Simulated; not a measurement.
**K2NaInF6 (Fm-3m), kick along a soft mode, then relaxed**

The calculation used an electronic-structure code, DFT PBE, scalar-relativistic, plane waves, PAW. Cutoff 420 eV, Γ-centred 6×6×6 k-points, Gaussian smearing of 0.05 eV. No spin polarisation. Energies are free energies at this smearing, counted from the undisturbed cell; pressure is positive in compression.

Reference structure (relaxed at this level; it needn't be the usual structure):

```xyz
10
Lattice="0.0000 4.3654 4.3654 4.3654 0.0000 4.3654 4.3654 4.3654 0.0000" Properties=species:S:1:pos:R:3 pbc="T T T"
K     6.5481    6.5481    6.5481
K     2.1827    2.1827    2.1827
Na    4.3654    4.3654    4.3654
In    0.0000    0.0000    0.0000
F     2.0969    4.3654    4.3654
F     4.3654    4.3654    2.0969
F     6.6339    4.3654    4.3654
F     4.3654    2.0969    4.3654
F     4.3654    6.6339    4.3654
F     4.3654    4.3654    6.6339
```

The atoms are moved along a zone-centre mode of 78i cm⁻¹ (Å):

```tsv
atom	ux	uy	uz
K1	0.000	0.000	0.000
K2	0.000	0.000	0.000
Na3	0.000	0.000	0.000
In4	0.000	0.000	0.000
F5	0.000	-0.106	-0.106
F6	0.106	0.000	0.000
F7	0.000	0.106	0.106
F8	0.106	0.000	0.000
F9	-0.106	0.000	0.000
F10	-0.106	0.000	0.000
```

Cell and atoms are then relaxed.

Does the relaxation return to the undisturbed structure?

No. It ends 9.9 meV/atom below it. The final space group reads C2/m (tolerance 0.01 Å) and the volume changes by -0.60 %.

Final structure:

```yaml
crystal:
  lattice:
    - [-0.01203, 4.37505, 4.37505]
    - [4.33860, 0.00621, 4.35681]
    - [4.33860, 4.35681, 0.00621]
  atoms:
    - { symbol: K, position: [0.76072, 0.74893, 0.74893] }
    - { symbol: K, position: [0.23928, 0.25107, 0.25107] }
    - { symbol: Na, position: [0.50000, 0.50000, 0.50000] }
    - { symbol: In, position: [0.00000, 0.00000, 0.00000] }
    - { symbol: F, position: [0.68800, 0.23623, 0.23623] }
    - { symbol: F, position: [0.19479, 0.28137, 0.80123] }
    - { symbol: F, position: [0.31200, 0.76377, 0.76377] }
    - { symbol: F, position: [0.19479, 0.80123, 0.28137] }
    - { symbol: F, position: [0.80521, 0.19877, 0.71863] }
    - { symbol: F, position: [0.80521, 0.71863, 0.19877] }
```

The relaxation, step by step (energy from the first step; small jumps at an unchanged geometry come where the plane waves are selected anew for the new cell):

```csv
step,ΔE (meV/atom),largest force component (eV/Å),pressure (GPa)
1,0.0,0.051,-0.14
2,-0.7,0.048,0.02
3,-1.5,0.050,0.04
4,-7.2,0.103,-0.15
5,-3.8,0.145,0.13
6,-8.2,0.060,0.07
7,-8.4,0.002,0.00
8,-8.1,0.003,-0.04
```

Frames along the relaxation (Å, eV/Å):

```xyz
10
Lattice="0.000 4.365 4.365 4.365 0.000 4.365 4.365 4.365 0.000" Properties=species:S:1:pos:R:3:forces:R:3 pbc="T T T" step=1
K     6.548    6.548    6.548    0.000    0.003    0.003
K     2.183    2.183    2.183    0.000   -0.003   -0.003
Na    4.365    4.365    4.365    0.000    0.000    0.000
In    0.000    0.000    0.000    0.000    0.000    0.000
F     2.097    4.259    4.259   -0.051   -0.037   -0.037
F     4.471    4.365    2.097    0.040   -0.004   -0.035
F     6.634    4.471    4.471    0.051    0.037    0.037
F     4.471    2.097    4.365    0.040   -0.035   -0.004
F     4.259    6.634    4.365   -0.040    0.035    0.004
F     4.259    4.365    6.634   -0.040    0.004    0.035
10
Lattice="0.000 4.365 4.365 4.360 0.002 4.363 4.360 4.363 0.002" Properties=species:S:1:pos:R:3:forces:R:3 pbc="T T T" step=2
K     6.541    6.550    6.550   -0.003    0.001    0.001
K     2.179    2.180    2.180    0.003   -0.001   -0.001
Na    4.360    4.365    4.365    0.000    0.000    0.000
In    0.000    0.000    0.000    0.000    0.000    0.000
F     2.092    4.241    4.241   -0.013   -0.041   -0.041
F     4.484    4.362    2.096    0.048    0.000   -0.004
F     6.628    4.488    4.488    0.013    0.041    0.041
F     4.484    2.096    4.362    0.048   -0.004    0.000
F     4.236    6.634    4.368   -0.048    0.004    0.000
F     4.236    4.368    6.634   -0.048    0.000    0.004
10
Lattice="0.000 4.366 4.366 4.357 0.003 4.363 4.357 4.363 0.003" Properties=species:S:1:pos:R:3:forces:R:3 pbc="T T T" step=3
K     6.534    6.552    6.552    0.001    0.003    0.003
K     2.180    2.179    2.179   -0.001   -0.003   -0.003
Na    4.357    4.365    4.365    0.000    0.000    0.000
In    0.000    0.000    0.000    0.000    0.000    0.000
F     2.089    4.223    4.223   -0.011   -0.048   -0.048
F     4.502    4.362    2.096    0.050   -0.005   -0.006
F     6.625    4.508    4.508    0.011    0.048    0.048
F     4.502    2.096    4.362    0.050   -0.006   -0.005
F     4.212    6.635    4.369   -0.050    0.006    0.005
F     4.212    4.369    6.635   -0.050    0.005    0.006
10
Lattice="-0.001 4.371 4.371 4.338 0.009 4.361 4.338 4.361 0.009" Properties=species:S:1:pos:R:3:forces:R:3 pbc="T T T" step=4
K     6.489    6.568    6.568    0.022    0.035    0.035
K     2.185    2.173    2.173   -0.022   -0.035   -0.035
Na    4.337    4.370    4.370    0.000    0.000    0.000
In    0.000    0.000    0.000    0.000    0.000    0.000
F     2.071    4.091    4.091   -0.103   -0.024   -0.024
F     4.634    4.362    2.097    0.019   -0.032   -0.091
F     6.603    4.650    4.650    0.103    0.024    0.024
F     4.634    2.097    4.362    0.019   -0.091   -0.032
F     4.041    6.644    4.379   -0.019    0.091    0.032
F     4.041    4.379    6.644   -0.019    0.032    0.091
10
Lattice="-0.021 4.377 4.377 4.312 0.005 4.351 4.312 4.351 0.005" Properties=species:S:1:pos:R:3:forces:R:3 pbc="T T T" step=5
K     6.492    6.649    6.649   -0.101   -0.119   -0.119
K     2.110    2.084    2.084    0.101    0.119    0.119
Na    4.301    4.367    4.367    0.000    0.000    0.000
In    0.000    0.000    0.000    0.000    0.000    0.000
F     2.018    3.955    3.955   -0.145    0.125    0.125
F     4.730    4.300    2.075   -0.030    0.114   -0.048
F     6.585    4.778    4.778    0.145   -0.125   -0.125
F     4.730    2.075    4.300   -0.030   -0.048    0.114
F     3.872    6.658    4.433    0.030    0.048   -0.114
F     3.872    4.433    6.658    0.030   -0.114    0.048
10
Lattice="-0.008 4.379 4.379 4.341 0.008 4.363 4.341 4.363 0.008" Properties=species:S:1:pos:R:3:forces:R:3 pbc="T T T" step=6
K     6.496    6.597    6.597    0.002    0.012    0.012
K     2.178    2.152    2.152   -0.002   -0.012   -0.012
Na    4.337    4.375    4.375    0.000    0.000    0.000
In    0.000    0.000    0.000    0.000    0.000    0.000
F     2.045    4.058    4.058    0.052   -0.028   -0.028
F     4.690    4.352    2.082    0.001   -0.003    0.060
F     6.628    4.692    4.692   -0.052    0.028    0.028
F     4.690    2.082    4.352    0.001    0.060   -0.003
F     3.984    6.667    4.397   -0.001   -0.060    0.003
F     3.984    4.397    6.667   -0.001    0.003   -0.060
10
Lattice="-0.012 4.375 4.375 4.339 0.006 4.357 4.339 4.357 0.006" Properties=species:S:1:pos:R:3:forces:R:3 pbc="T T T" step=7
K     6.489    6.596    6.596    0.001    0.000    0.000
K     2.176    2.142    2.142   -0.001    0.000    0.000
Na    4.333    4.369    4.369    0.000    0.000    0.000
In    0.000    0.000    0.000    0.000    0.000    0.000
F     2.042    4.041    4.041   -0.002   -0.002   -0.002
F     4.695    4.345    2.083    0.000   -0.001    0.000
F     6.624    4.697    4.697    0.002    0.002    0.002
F     4.695    2.083    4.345    0.000    0.000   -0.001
F     3.971    6.655    4.393    0.000    0.000    0.001
F     3.971    4.393    6.655    0.000    0.001    0.000
10
Lattice="-0.012 4.375 4.375 4.339 0.006 4.357 4.339 4.357 0.006" Properties=species:S:1:pos:R:3:forces:R:3 pbc="T T T" step=8
K     6.489    6.596    6.596    0.001    0.000    0.000
K     2.176    2.142    2.142   -0.001    0.000    0.000
Na    4.333    4.369    4.369    0.000    0.000    0.000
In    0.000    0.000    0.000    0.000    0.000    0.000
F     2.042    4.041    4.041   -0.003   -0.002   -0.002
F     4.695    4.345    2.083    0.000   -0.001    0.000
F     6.624    4.697    4.697    0.003    0.002    0.002
F     4.695    2.083    4.345    0.000    0.000   -0.001
F     3.971    6.655    4.393    0.000    0.000    0.001
F     3.971    4.393    6.655    0.000    0.001    0.000
```

Cost: 1 run of about 5.3 core-minutes, on Arm Neoverse V1 (shared hosts).